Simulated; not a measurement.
**TaNO: 17O NMR of the central transition**

Cell: a structure deposited in the COD, taken as it stands.

```cif
data_TaNO
_symmetry_space_group_name_H-M 'P2_1/c'
_symmetry_Int_Tables_number 14
_cell_length_a 4.9900
_cell_length_b 5.0500
_cell_length_c 5.2000
_cell_angle_alpha 90.000
_cell_angle_beta 99.800
_cell_angle_gamma 90.000
loop_
_atom_site_label
_atom_site_type_symbol
_atom_site_symmetry_multiplicity
_atom_site_Wyckoff_symbol
_atom_site_fract_x
_atom_site_fract_y
_atom_site_fract_z
Ta Ta 4 e 0.2940 0.0460 0.2150
N N 4 e 0.4420 0.7440 0.4810
O O 4 e 0.0630 0.3280 0.3460
```

One atom of each set is listed.

All values are calculated (DFT, PBE, plane waves and PAW, scalar-relativistic, 420 eV cutoff, Γ-centred 6×6×6 k-points, Fermi–Dirac smearing 0.02 eV), not measured.

17O has I = 5/2 and Q = -25.58 mb (Pyykkö 2018); at 23.5 T its Larmor frequency is ν₀ = 135.7 MHz. Only the quadrupole interaction is simulated: positions count from each site's isotropic chemical shift, and J coupling is left out, as are shift anisotropy and dipolar coupling, which fast spinning averages.

Problem. Give C_Q, η, the quadrupolar product P_Q = |C_Q|(1 + η²/3)^½, the second-order isotropic shift and the breadth of the pattern (fast magic-angle spinning) for each O site.

Solution. 

```json
{"site": "O", "first shell": "3 Ta at 2.02–2.16 Å", "C_Q (MHz)": "1.89", "η": "0.69", "P_Q (MHz)": "2.04", "δ_QIS (ppm)": "-1.35", "breadth (kHz)": "0.421"}
```

δ_QIS = −(ν_Q²/30ν₀²)[I(I+1) − 3/4](1 + η²/3) × 10⁶ ppm with ν_Q = 3|C_Q|/[2I(2I−1)]; it falls as 1/B₀² in ppm, and the breadth as 1/B₀ in kHz.

At O V_zz stands upright on the plane through its three neighbours (within 12°).

At this cell the principal stresses reach 5 GPa in size with PBE, which can matter for small gradients. The largest force is 1.6 eV/Å, so the atoms aren't at the calculated equilibrium and relaxing them would move these values. Without spin–orbit coupling the gradients at and beside Ta can be off by some per cent, at some sites by more.

Timing: a run of the calculation behind this (12 atoms in its input) took 13 s of wall time on 4 threads of Arm Neoverse V1, with a peak memory of 0.85 GiB. Launch command: `dft run input.yaml --threads 4 --pin off --max-ram 8192MiB --backend cpu --events-out ev --progress --plain --runs-dir out`. The host was shared with other jobs. The program was a development build.
